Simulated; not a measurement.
B2H6 on the (100) surface of TaN, space group Fm-3m (No. 225), its top face closed with NH2 (H on the anions), its bottom face bare (top face towards +c; held atoms: 1, 2, 3, 4, 5, 6, 7, 8, 9, 10, 11, 12, 13, 14, 15, 16), one molecule per 38.5 Å². Starting structure (upright, lowest atom H over a top H site; the molecule's atoms stand last):

```yaml
crystal:
  lattice:
    - [6.20149, 0.00000, 0.00000]
    - [0.00000, 6.20149, 0.00000]
    - [0.00000, 0.00000, 28.22754]
  atoms:
    - { symbol: Ta, position: [0.50000, 0.50000, 0.28341] }
    - { symbol: Ta, position: [0.50000, 0.00000, 0.28341] }
    - { symbol: Ta, position: [0.00000, 0.50000, 0.28341] }
    - { symbol: Ta, position: [0.00000, 0.00000, 0.28341] }
    - { symbol: N, position: [0.25000, 0.25000, 0.28341] }
    - { symbol: N, position: [0.25000, 0.75000, 0.28341] }
    - { symbol: N, position: [0.75000, 0.25000, 0.28341] }
    - { symbol: N, position: [0.75000, 0.75000, 0.28341] }
    - { symbol: Ta, position: [0.75000, 0.75000, 0.36109] }
    - { symbol: Ta, position: [0.75000, 0.25000, 0.36109] }
    - { symbol: Ta, position: [0.25000, 0.75000, 0.36109] }
    - { symbol: Ta, position: [0.25000, 0.25000, 0.36109] }
    - { symbol: N, position: [0.50000, 0.50000, 0.36109] }
    - { symbol: N, position: [0.50000, 0.00000, 0.36109] }
    - { symbol: N, position: [0.00000, 0.50000, 0.36109] }
    - { symbol: N, position: [0.00000, 0.00000, 0.36109] }
    - { symbol: Ta, position: [0.00000, 0.00000, 0.44259] }
    - { symbol: Ta, position: [0.00000, 0.50000, 0.44259] }
    - { symbol: Ta, position: [0.50000, 0.00000, 0.44259] }
    - { symbol: Ta, position: [0.50000, 0.50000, 0.44259] }
    - { symbol: N, position: [0.75000, 0.75000, 0.45767] }
    - { symbol: N, position: [0.75000, 0.25000, 0.45767] }
    - { symbol: N, position: [0.25000, 0.75000, 0.45767] }
    - { symbol: N, position: [0.25000, 0.25000, 0.45767] }
    - { symbol: N, position: [0.00000, 0.00000, 0.51600] }
    - { symbol: N, position: [0.00000, 0.50000, 0.51600] }
    - { symbol: N, position: [0.50000, 0.00000, 0.51600] }
    - { symbol: N, position: [0.50000, 0.50000, 0.51600] }
    - { symbol: H, position: [0.90515, 0.09476, 0.53686] }
    - { symbol: H, position: [0.90515, 0.59476, 0.53686] }
    - { symbol: H, position: [0.40515, 0.09476, 0.53686] }
    - { symbol: H, position: [0.40515, 0.59476, 0.53686] }
    - { symbol: H, position: [0.09485, 0.90524, 0.53686] }
    - { symbol: H, position: [0.09485, 0.40524, 0.53686] }
    - { symbol: H, position: [0.59485, 0.90524, 0.53686] }
    - { symbol: H, position: [0.59485, 0.40524, 0.53686] }
    - { symbol: H, position: [0.75000, 0.75000, 0.49408] }
    - { symbol: H, position: [0.75000, 0.25000, 0.49408] }
    - { symbol: H, position: [0.25000, 0.75000, 0.49408] }
    - { symbol: H, position: [0.25000, 0.25000, 0.49408] }
    - { symbol: B, position: [0.80217, 0.72713, 0.70195] }
    - { symbol: B, position: [0.80217, 0.72713, 0.63959] }
    - { symbol: H, position: [0.92690, 0.82416, 0.67077] }
    - { symbol: H, position: [0.67745, 0.63009, 0.67077] }
    - { symbol: H, position: [0.90515, 0.59476, 0.72249] }
    - { symbol: H, position: [0.69919, 0.85948, 0.72249] }
    - { symbol: H, position: [0.90515, 0.59476, 0.61905] }
    - { symbol: H, position: [0.69919, 0.85948, 0.61905] }
```

Level of theory: DFT PBE+D3(BJ), scalar-relativistic, plane waves, PAW. Plane waves to 420 eV, a k mesh through Γ of 3×3×1 on the computed 48-atom cell and Gaussian smearing (0.10 eV); no spin polarisation. The cell repeats along c with a dipole correction in the vacuum.

E_ads is per molecule, from the clean relaxed slab and the free relaxed molecule; negative means bound; no zero-point or thermal terms, forces under 0.04 eV/Å, and the free molecule is spin-polarised where open-shell. Heights count from the highest slab atom.

Task: What does it relax to?

Result: E_ads = -1.04 eV; the molecule stays whole. Final structure after 22 steps:

```xyz
48
Lattice="6.2015 0.0000 0.0000 0.0000 6.2015 0.0000 0.0000 0.0000 28.2275" Properties=species:S:1:pos:R:3 pbc="T T T"
Ta    3.1007    3.1007    8.0000
Ta    3.1007    0.0000    8.0000
Ta    0.0000    3.1007    8.0000
Ta    0.0000    0.0000    8.0000
N     1.5504    1.5504    8.0000
N     1.5504    4.6511    8.0000
N     4.6511    1.5504    8.0000
N     4.6511    4.6511    8.0000
Ta    4.6511    4.6511   10.1926
Ta    4.6511    1.5504   10.1926
Ta    1.5504    4.6511   10.1926
Ta    1.5504    1.5504   10.1926
N     3.1007    3.1007   10.1926
N     3.1007    0.0000   10.1926
N     0.0000    3.1007   10.1926
N     0.0000    0.0000   10.1926
Ta   -0.1681    0.0010   12.4476
Ta   -0.1767    3.1013   12.4355
Ta    3.2806   -0.0009   12.4362
Ta    3.2723    3.1026   12.4471
N     4.6533    4.6516   13.1318
N     4.6518    1.5509   13.1279
N     1.5523    4.6512   12.4429
N     1.5513    1.5497   12.4417
N     0.1461    0.0032   14.4909
N     0.1360    3.0984   14.4935
N     2.9689    0.0011   14.4966
N     2.9612    3.0984   14.4928
H     5.5891   -0.0213   15.1753
H     6.2624    3.9428   15.0627
H     3.0343    0.8567   15.0524
H     2.0264    3.1091   14.9147
H     1.0827    6.1957   14.9084
H     0.0702    2.2418   15.0482
H     3.0382    5.3553   15.0635
H     3.7250    3.1118   15.1714
H     4.6539    4.6504   14.1574
H     4.6537    1.5504   14.1537
H     1.5494    4.6545   13.4804
H     1.5555    1.5548   13.4790
B     4.8226    4.6598   19.5981
B     4.9042    4.5892   17.8480
H     5.6305    5.2444   18.7329
H     4.0840    4.0204   18.7113
H     5.4454    3.8634   20.2365
H     4.1523    5.4998   20.1228
H     5.5773    3.7446   17.3358
H     4.2891    5.3809   17.1957
```

Each end is the local minimum that its start leads to.

The reference crystal is the rock-salt form of TaN, which isn't its usual structure.

Wall time of the runs, where recorded: PBE+D3(BJ) cell relaxation (2 atoms), 6.8 s on 4 threads; PBE+D3(BJ) single point (3 runs, 8 to 48 atoms), 3 to 39 s each on 4 threads; PBE+D3(BJ) relaxation (3 runs, 40 to 48 atoms), 2.3 to 21 min each on 4 to 8 threads. They ran on Arm Neoverse V1 or Arm Neoverse V2. Launch command of the longest: `dft run input.yaml --threads 4 --pin off --max-ram 10240MiB --backend cpu --events-out ev --progress --plain --runs-dir out`. The times give a sense of scale, and aren't a controlled comparison. The hosts were shared, and the program was a development build.
